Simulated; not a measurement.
CuO (Tenorite):

```
CELL_PARAMETERS angstrom
2.34185 -1.71130 0.00000
2.34185 1.71130 0.00000
-0.85003 0.00000 5.05787
ATOMIC_POSITIONS crystal
Cu 0.50000 0.00000 0.50000
Cu 0.00000 0.50000 0.00000
O 0.41840 0.58160 0.75000
O 0.58160 0.41840 0.25000
```

- Program: an electronic-structure code
- Task: single point
- Functional: PBE
- Potentials or basis: all-electron LAPW, scalar-relativistic
- Cutoff: 439 eV (chosen from the basis error)
- Basis error allowed: 0.001 eV/atom
- k mesh: 10 × 10 × 5
- Occupations: fermi-dirac, width 0.05 eV
- Spin: no spin polarisation

On this cell: pressure 5.7 GPa; largest force 0.259 eV/Å; band gap on the k mesh none (metal or under the smearing width).

The same run follows on a disturbed copy (atoms moved at random, drawn with an rms of 0.05 Å):

```
Cu O
1.0
     2.34185   -1.71130    0.00000
     2.34185    1.71130    0.00000
    -0.85003    0.00000    5.05787
Cu O
2 2
Direct
  0.50631 0.99109 0.50005
  0.99695 0.51187 0.00777
  0.41258 0.58217 0.75430
  0.57936 0.40935 0.25162
```

Problem. What does the disturbed cell give?

Solution. The energy (extrapolated to zero smearing) moves by +4.9 meV/atom; pressure 5.5 GPa; largest force 0.424 eV/Å; band gap on the k mesh none (metal or under the smearing width).

Forces in eV/Å, atoms in the order of the input:
```
Cu  -0.043  0.141  0.397
Cu  -0.188  0.019 -0.342
O    0.093 -0.382 -0.106
O    0.138  0.222  0.051
```

Stress tensor (GPa, compression positive):
```
 5.45 -0.18 -1.54
-0.18  6.57 -0.47
-1.54 -0.47  4.36
```

Caveats: the run has no spin polarisation; semilocal functionals often make such compounds metallic where correlation or magnetic order opens a gap, which also shifts bond lengths.

Run times: of two timed runs behind this (PBE single point; inputs of 4 atoms), the shorter needed 57 s of wall time and the longer 3.9 min, on 2 threads of Arm Neoverse V1. Launch command: `dft run input.yaml --threads 2 --pin off --max-ram 6144MiB --backend cpu --events-out ev --progress --plain --runs-dir out`. The hosts were shared, so the times are rough. The program was a development build.
